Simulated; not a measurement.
# B2W (P1): convergence with wavefunction cutoff

Aim: find how far wavefunction cutoff must go before the results for B2W settle, at PBE+U. This setting moves, with any that are tied to it; all else stays.

Program: an electronic-structure code. These are calculated values, not measurements. Logs are shortened: lines on timing, memory, paths and dates and some standing lists are left out, and cuts for length are marked.

## 1. The cell of the first run

The typed cell holds 3 atoms: a = 3.020 Å, b = 3.020 Å, c = 3.050 Å, α = 90.00°, β = 90.00°, γ = 120.00°.

The cell isn't the ideal one: atoms moved at random, drawn with an rms of 0.05 Å.

## 2. With wavefunction cutoff 200 eV

Input file input.yaml:

```yaml
crystal:
  lattice:
    - [3.02, 0.0, 0.0]
    - [-1.51, 2.6153967194, 0.0]
    - [0.0, 0.0, 3.05]
  atoms:
    - { symbol: W, position: [0.000767, 0.002751, -0.005845] }
    - { symbol: B, position: [0.658018, 0.329038, 0.505652] }
    - { symbol: B, position: [0.339009, 0.684828, 0.494881] }
hamiltonian:
  xc: pbe
  pseudopotentials: { kind: paw }
  hubbard: { sites: [{ species: W, l: d, u_eff: 8.0 }] }
kpoints:
  mp_grid: { grid: [7, 7, 6] }
scf:
  occupations: { method: fermi_dirac, width: 0.05 }
output:
  forces: true
  stress: true
  eigenvalues: true
basis:
  ecutwfc: "200 eV"
```

Potentials or basis: built-in PAW.

On the command line:

```
$ dft run input.yaml --threads 2 --pin off --max-ram 5632MiB --backend cpu --events-out ev --progress --plain --runs-dir out
```

The log of the run:

```text
Warning: basis.ecutwfc = 200 eV is below the records' recommended 420 eV, and the density's cutoff is lower with it unless basis.ecutrho_ratio is high enough to keep the records' density cutoff: compare with a run at a higher cutoff
Warning: RAYON_NUM_THREADS=2 ignored (pool sized by the plan → 2); use --threads N
W: projections on atomic orbitals take those of the free atom [Kr 4d10 4f14] 5s2 5p6 5d4 6s2, of charge +0.00 (hamiltonian.pseudopotentials.projection_atoms); the dataset's partial waves leave at most 6.5e-5 of an orbital's norm unspanned inside its sphere
B: projections on atomic orbitals take those of the free atom [He] 2s2 2p1, of charge +0.00 (hamiltonian.pseudopotentials.projection_atoms); the dataset's partial waves leave at most 3.0e-9 of an orbital's norm unspanned inside its sphere
Engine: dft, aarch64-unknown-linux-gnu
Pseudopotentials: kind: paw
Pseudopotential: W, paw, valence charge 14, recommended cutoff 420 eV (normal), W.paw
Pseudopotential: B, paw, valence charge 3, recommended cutoff 420 eV (normal), B.paw
Functional definition: PBE
  parameter kappa = 0.804
  parameter beta = 0.06672455060314922
  exchange = pbe_x(kappa = kappa, mu = beta*pi^2/3)
  correlation = pbe_c(beta = beta)
Crystal: 3 atoms, lattice volume = 24.090 Å³
Basis set: ecut = 200 eV, 151 PW (Γ), exchange–correlation on 30×30×30 points (8 copies of the dense FFT grid, shifted against one another)
Bands: 14, of which v1, the nominal top of the filled ones, is band 10 counted from 1 (9 counted from 0)
Symmetry: 1 space group operations
Space group: P1 (ITA 1), of the structure as read, at distance tolerance 2.9e-5 Å
k-points: 148 of 294 (time reversal used)
Non-local potential: W, projectors of the file, l = 0: 3, l = 1: 2, l = 2: 2, l = 3: 1
Non-local potential: B, projectors of the file, l = 0: 2, l = 1: 2, l = 2: 1
PAW form: soft (Blöchl's): semilocal exchange-correlation on the pseudo side does not see the compensation charge
PAW one-centre angular grid: W, 590 points (default); XC on 64 Gauss nodes
PAW one-centre angular grid: B, 110 points (default); XC on 64 Gauss nodes
Initial density: superposition of atomic densities (chi_scale 0.1, normalization cell, long waves kept (reshape's long-wave potential 0.00 eV rms))
Initial wavefunctions: pseudopotential atomic-orbital guess
Functional: x = pbe(κ = 0.804, μ = 0.2195149727645171), c = pbe(β = 0.06672455060314922)
SCF iter   1: F=—  HF=-10684.676719 eV  |F-HF|=—  |Δ(HF+E_count)|=         —  Δρ=1.60e-1  dr2=1.05e1  ethr=3.10e-3  ⟨swp⟩=5.0  Hψ=9790  notcnv=0
[... 13 lines left out ...]
SCF iter  14: F=-10681.805307 eV  HF=-10681.805307 eV  |F-HF|=8.05e-9  |Δ(HF+E_count)|=   4.26e-7  Δρ=1.19e-5  dr2=3.23e-8  ethr=5.00e-10  ⟨swp⟩=2.7  Hψ=7483  notcnv=0
SCF 1 converged in 14 iterations: F = -10681.805307 eV  dr2 = 3.23e-8
SCF converged after 14 iterations
Free energy (F): -10681.805307 eV
Harris-Foulkes:  -10681.805307 eV  (|F-HF|=8.05e-9)
Internal energy: -10681.796842 eV  (E = F + TS)
E sigma→0 (E₀):  -10681.801074 eV
Entropy (-TS):   -0.008466 eV (-2.822 meV/atom)
Fermi energy:    22.893035 eV
--- Per-component energies (eV) ---
  E_band       = -18.636649
  E_kinetic    = 566.043932
  E_local      = -614.923090  (includes V_loc(G=0)·N_el)
  E_nonlocal   = 17.276977
  E_hartree    = 231.742521
  E_xc         = -337.106185
  E_vxc        = -323.603962  (∫ρ·V_xc dr)
  E_hubbard    = 9.986205  (on-site DFT+U / exact-exchange correction)
  E_vhub       = -0.074612  (the Hubbard potential's part of the band-sum identity)
  E_paw        = -8716.375421  (= ΣΔE_a)
  E_vpaw       = -126.842427  (= ΣTr[D̂ρ^β])
  E_aug_tail   = -0.001629  (compensation charges beyond the density's cutoff)
  E_ewald      = -1838.440153
  E_smearing   = -0.008466  (= −TS)
  E_closure    = 0.000000  (closes the sum)
  Σ components = -10681.805307   (vs F -10681.805307, Δ=0.00e0)
--- Forces (eV/Å), atoms counted from 1 ---
  atom   1  W     -0.12887224     0.11591764     0.34370091
  atom   2  B      0.19661066     1.03562613    -0.36134990
  atom   3  B     -0.06758689    -1.15155496     0.01763038
  max |Σ_I F_I| component: 1.52e-4 eV/Å
--- Stress (GPa, compression-positive) ---
       32.175019      -0.113431      -0.044569
       -0.113430      33.671163       0.124477
       -0.044569       0.124476      40.949773
  P = ⅓ Tr σ = 35.5987 GPa (355.987 kbar)
--- Band table (eV; the first three rows and the last of 148) ---
  k-point 0: bands = ["-53.2789", "-16.8567", "-16.6511", "-16.5893", "6.1921", "16.5402", "16.7958", "16.9050", "19.3290", "23.5495", "23.5995", "25.8975", "26.0219", "26.3907"]
  k-point 1: bands = ["-53.2779", "-17.1121", "-16.6597", "-16.5974", "6.7472", "15.5552", "16.9638", "17.2880", "20.2405", "21.5812", "21.9162", "24.7488", "25.2063", "26.6310"]
  k-point 2: bands = ["-53.2713", "-17.2022", "-16.7633", "-16.6981", "8.2320", "13.4042", "18.0115", "18.3582", "19.8080", "20.2095", "22.2128", "22.3749", "22.6717", "26.5298"]
  k-point 147: bands = ["-53.2474", "-17.1196", "-17.0215", "-16.7731", "9.4364", "13.1508", "15.0764", "16.8695", "18.2938", "21.0572", "24.7787", "24.9134", "26.5464", "29.1969"]
Occupation matrices written to <dir>
```

occupation_matrices:

```text
# The occupation matrices of the corrected shells as a run of the program 0.0.0 ended. An entry of
# hamiltonian.hubbard.sites starts from them by `starting_ns: <path of this file>`, where that key's refused
# combinations let it.
# Free energy -10681.805307 eV.
# projection_atom_W: [Kr 4d10 4f14] 5s2 5p6 5d4 6s2
# projection_atom_B: [He] 2s2 2p1
format: dft-occupation-matrices/1
state: converged
spin: unpolarized
projectors: all-electron-ortho-atomic
projection_frame: null
lattice: # Å
  - [3.02, 0.0, 0.0]
  - [-1.51, 2.6153967194, 0.0]
  - [0.0, 0.0, 3.05]
atoms: # fractions of the lattice vectors
  - {symbol: W, position: [0.000767, 0.002751, -0.005845]}
  - {symbol: B, position: [0.658018, 0.329038, 0.505652]}
  - {symbol: B, position: [0.339009, 0.684828, 0.494881]}
sites: # a site counts the atoms from 0
  - {site: 0, l: d, shell: 5, starting_ns: [{spin: up, occupation_matrix: site0_d}]} # 5.012 electrons, filled orbitals 0
occupation_matrices: # on the real harmonics m = 0, +1, -1, ... of the Cartesian axes; of spinors up first
  site0_d:
    matrix:
      - [0.497630645237783, -0.0004407460379345595, -0.0016502732454154857, 0.008125889590063174, 0.005443646749215353]
      - [-0.0004407460379345595, 0.47780887883313955, -0.0005618183611121295, 0.0001572320740536743, 0.004062111000467763]
      - [-0.0016502732454154857, -0.0005618183611121295, 0.4910885177128722, 0.004618975575492525, -0.00020617719195999693]
      - [0.008125889590063174, 0.00015723207405367426, 0.004618975575492525, 0.5127403463137076, -0.0014396339905808622]
      - [0.005443646749215353, 0.004062111000467763, -0.00020617719195999693, -0.0014396339905808624, 0.5265865310696701]
```

Wall time 3.9 s (2 threads of Arm Neoverse V1, shared host); peak memory 0.28 GiB.

What came out:

- Free energy: -10681.8053 eV
- Pressure: 35.6 GPa
- Largest force: 1.154 eV/Å
- Band gap on the k mesh: none (metal or under the smearing width)

## 3. With wavefunction cutoff 250 eV

Changes to input.yaml since step 2:

```diff
@@ -22,2 +22,2 @@
 basis:
-  ecutwfc: "200 eV"
+  ecutwfc: "250 eV"
```

Potentials or basis: built-in PAW.

On the command line:

```
$ dft run input.yaml --threads 2 --pin off --max-ram 5632MiB --backend cpu --events-out ev --progress --plain --runs-dir out
```

It took 4.5 s on 2 threads of Arm Neoverse V1, shared host; peak memory 0.3 GiB.

Results:

* Free energy: -10685.6590 eV
* Pressure: 38.6 GPa
* Largest force: 1.045 eV/Å
* Band gap on the k mesh: none (metal or under the smearing width)

## 4. With wavefunction cutoff 300 eV

Changes to input.yaml since step 3:

```diff
@@ -22,2 +22,2 @@
 basis:
-  ecutwfc: "250 eV"
+  ecutwfc: "300 eV"
```

On the command line:

```
$ dft run input.yaml --threads 2 --pin off --max-ram 5632MiB --backend cpu --events-out ev --progress --plain --runs-dir out
```

Wall time 5.1 s (2 threads of Arm Neoverse V1, shared host); peak memory 0.32 GiB.

Results:

| Quantity | Value |
| --- | --- |
| Free energy | -10686.4051 eV |
| Pressure | 38.5 GPa |
| Largest force | 0.994 eV/Å |
| Band gap on the k mesh | none (metal or under the smearing width) |

## 5. With wavefunction cutoff 350 eV

Changes to input.yaml since step 4:

```diff
@@ -22,2 +22,2 @@
 basis:
-  ecutwfc: "300 eV"
+  ecutwfc: "350 eV"
```

On the command line:

```
$ dft run input.yaml --threads 2 --pin off --max-ram 5632MiB --backend cpu --events-out ev --progress --plain --runs-dir out
```

Run time: 5.6 s. Hardware: 2 threads of Arm Neoverse V1, shared host; peak memory 0.34 GiB.

Results:

| Quantity | Value |
| --- | --- |
| Free energy | -10686.5306 eV |
| Pressure | 38.0 GPa |
| Largest force | 0.993 eV/Å |
| Band gap on the k mesh | none (metal or under the smearing width) |

## 6. With wavefunction cutoff 400 eV

Changes to input.yaml since step 5:

```diff
@@ -22,2 +22,2 @@
 basis:
-  ecutwfc: "350 eV"
+  ecutwfc: "400 eV"
```

Potentials or basis: built-in PAW.

On the command line:

```
$ dft run input.yaml --threads 2 --pin off --max-ram 5632MiB --backend cpu --events-out ev --progress --plain --runs-dir out
```

Run time: 6.8 s. Hardware: 2 threads of Arm Neoverse V1, shared host; peak memory 0.35 GiB.

Results (log left out):

```yaml
Free_energy: -10686.5575 eV
Pressure: 37.8 GPa
Largest_force: 0.999 eV/Å
Band_gap_on_the_k_mesh: none (metal or under the smearing width)
```

## 7. With wavefunction cutoff 450 eV

Changes to input.yaml since step 6:

```diff
@@ -22,2 +22,2 @@
 basis:
-  ecutwfc: "400 eV"
+  ecutwfc: "450 eV"
```

On the command line:

```
$ dft run input.yaml --threads 2 --pin off --max-ram 5632MiB --backend cpu --events-out ev --progress --plain --runs-dir out
```

It took 7.2 s on 2 threads of Arm Neoverse V1, shared host; peak memory 0.37 GiB.

Results (log left out):

| Quantity | Value |
| --- | --- |
| Free energy | -10686.5643 eV |
| Pressure | 37.7 GPa |
| Largest force | 1.000 eV/Å |
| Band gap on the k mesh | none (metal or under the smearing width) |

## 8. With wavefunction cutoff 500 eV

Changes to input.yaml since step 7:

```diff
@@ -22,2 +22,2 @@
 basis:
-  ecutwfc: "450 eV"
+  ecutwfc: "500 eV"
```

On the command line:

```
$ dft run input.yaml --threads 2 --pin off --max-ram 5632MiB --backend cpu --events-out ev --progress --plain --runs-dir out
```

It took 7.7 s on 2 threads of Arm Neoverse V1, shared host; peak memory 0.38 GiB.

It converged, with:

| Item | Value |
| --- | --- |
| Free energy | -10686.5655 eV |
| Pressure | 37.7 GPa |
| Largest force | 1.000 eV/Å |
| Band gap on the k mesh | none (metal or under the smearing width) |

## 9. With wavefunction cutoff 600 eV

Changes to input.yaml since step 8:

```diff
@@ -22,2 +22,2 @@
 basis:
-  ecutwfc: "500 eV"
+  ecutwfc: "600 eV"
```

Potentials or basis: built-in PAW.

On the command line:

```
$ dft run input.yaml --threads 2 --pin off --max-ram 5632MiB --backend cpu --events-out ev --progress --plain --runs-dir out
```

It took 10 s on 2 threads of Arm Neoverse V1, shared host; peak memory 0.41 GiB.

Results (log left out):

```yaml
Free_energy: -10686.5659 eV
Pressure: 37.7 GPa
Largest_force: 1.000 eV/Å
Band_gap_on_the_k_mesh: none (metal or under the smearing width)
```

## 10. With wavefunction cutoff 800 eV

Changes to input.yaml since step 9:

```diff
@@ -22,2 +22,2 @@
 basis:
-  ecutwfc: "600 eV"
+  ecutwfc: "800 eV"
```

On the command line:

```
$ dft run input.yaml --threads 2 --pin off --max-ram 5632MiB --backend cpu --events-out ev --progress --plain --runs-dir out
```

Wall time 14 s (2 threads of Arm Neoverse V1, shared host); peak memory 0.53 GiB.

The run converged. Its results:

- Free energy: -10686.5664 eV
- Pressure: 37.7 GPa
- Largest force: 1.000 eV/Å
- Band gap on the k mesh: none (metal or under the smearing width)

## 11. The series at a glance

```csv
wavefunction cutoff,"energy less the tightest run, at zero smearing (meV/atom)",pressure (GPa),largest force (eV/Å),SCF cycles,CPU time (s),peak memory (GiB)
200 eV,1586.89,35.60,1.154,14,7.6,0.28
250 eV,302.48,38.58,1.045,14,8.7,0.3
300 eV,53.77,38.46,0.994,14,9.9,0.32
350 eV,11.92,37.99,0.993,14,11,0.34
400 eV,2.94,37.78,0.999,14,13,0.35
450 eV,0.70,37.73,1.000,14,14,0.37
500 eV,0.29,37.73,1.000,14,15,0.38
600 eV,0.17,37.72,1.000,14,20,0.41
800 eV,0.00,37.71,1.000,14,28,0.53
```

Against the tightest run, the energy stays within 1 meV/atom from 450 eV on; the pressure stays within 0.1 GPa from 400 eV on; the largest force stays within 0.005 eV/Å from 400 eV on. The tightest run that finished is the yardstick and may itself not be fully converged.

Caveats: U without spin polarisation on a metal has little footing; the U is typed as a test and isn't derived for this compound.
